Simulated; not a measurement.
# From the elastic tensor of ZrOs at 6 GPa (stress–strain coefficients) to moduli and sound speeds

These are results of DFT PBEsol, scalar-relativistic, plane waves, PAW, not measurements. Plane waves to 420 eV; Γ-centred k mesh 14×14×14; Fermi-Dirac smearing of 0.15 eV. No spin polarisation.

Symmetry: Pm-3m, No. 221, cubic system. The conventional cell has a = 3.220 Å, b = 3.220 Å, c = 3.220 Å, α = 90.00°, β = 90.00°, γ = 90.00°. Zr (site symmetry m-3m) has 8 Os at 2.79 Å as nearest neighbours. Around Os (site symmetry m-3m) lie 8 Zr at 2.79 Å.

In a metal, frequencies and elastic constants depend on the k mesh and the smearing, soft modes and shear constants most. Spin–orbit coupling is left out, which can shift energies with elements as heavy as these. Other phases may be more stable at this pressure.

Relaxed-ion constants (GPa, on the Cartesian axes of the calculation):
C11 = 420.1, C12 = 164.1, C13 = 164.1, C22 = 420.1, C23 = 164.1, C33 = 420.1, C44 = 104.5, C55 = 104.5, C66 = 104.5 GPa; the others vanish.

Density 14.005 g/cm³; 2 atoms in 33.37 Å³.

The values that follow are for a polycrystal of randomly turned grains, by Hill's mean where one number stands.

With S = C⁻¹: B_V = (C11+C22+C33+2(C12+C13+C23))/9, G_V = (C11+C22+C33−C12−C13−C23+3(C44+C55+C66))/15, 1/B_R = S11+S22+S33+2(S12+S13+S23), 15/G_R = 4(S11+S22+S33−S12−S13−S23)+3(S44+S55+S66); Hill is their mean. Then v_l = √((B+4G/3)/ρ), v_t = √(G/ρ), v_m = [(2/v_t³+1/v_l³)/3]^(−1/3) and Θ = (ħ/k_B)·v_m·(6π²n/V)^(1/3) for n atoms in the volume V; E = 9BG/(3B+G), ν = (3B−2G)/(2(3B+G)) and A^U = 5G_V/G_R + B_V/B_R − 6.

- Bulk modulus, Voigt / Reuss / Hill: 249.4 / 249.4 / 249.4 GPa
- Shear modulus, Voigt / Reuss / Hill: 113.9 / 112.8 / 113.3 GPa
- Young's modulus: 295 GPa
- Poisson ratio: 0.303
- Pugh ratio B/G: 2.20
- Universal anisotropy index: 0.05
- Longitudinal and transverse sound speeds: 5348 and 2845 m/s
- Debye temperature from the mean sound speed: 370 K

Cost: 1 run of about 1.8 core-minutes, on Arm Neoverse V1 (shared hosts).